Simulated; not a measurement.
InBi:

```xyz
4
Lattice="4.9589 0.0000 0.0000 0.0000 4.9589 0.0000 0.0000 0.0000 4.8396" Properties=species:S:1:pos:R:3 pbc="T T T"
Bi    2.4794    0.0000    2.9434
Bi    0.0000    2.4794    1.8962
In    2.4794    2.4794    0.0000
In    0.0000    0.0000    0.0000
```

Base run:

* Program: an electronic-structure code
* Functional: PBE
* Potentials or basis: built-in PAW
* Cutoff: 800 eV
* Density cutoff: 3200 eV
* k mesh: 6 × 6 × 6
* Occupations: fermi-dirac, width 0.05 eV
* Spin: no spin polarisation

Its results: band gap on the k mesh none (metal or under the smearing width); pressure 1.9 GPa; largest force 0.124 eV/Å.

**Question.** The run is repeated on the same cell with these changes: functional from PBE to BLYP; cutoff from 800 eV to 420 eV (not typed: the program's choice for these potentials). What comes out?

**Answer.** Band gap on the k mesh none (metal or under the smearing width); pressure 5.7 GPa; largest force 0.051 eV/Å.

BLYP binds less tightly than PBE, so the same cell stands under more pressure.

Caveats: spin-orbit coupling is left out, which moves the levels of the heavy elements; the PAW data sets come from PBE, with cores solved anew for the run's functional, which leaves a small shift of forces and pressure (some runs).

Wall time of the runs with 4 atoms in the input: PBE single point, 9 s; BLYP band structure, 13 s. They ran on 2 threads of Arm Neoverse V2. Launch command: `dft run input.yaml --threads 2 --pin off --max-ram 5120MiB --backend cpu --events-out ev --progress --plain --runs-dir out`. This isn't a like-for-like benchmark. The hosts were shared, so the times are rough. The program was a development build.
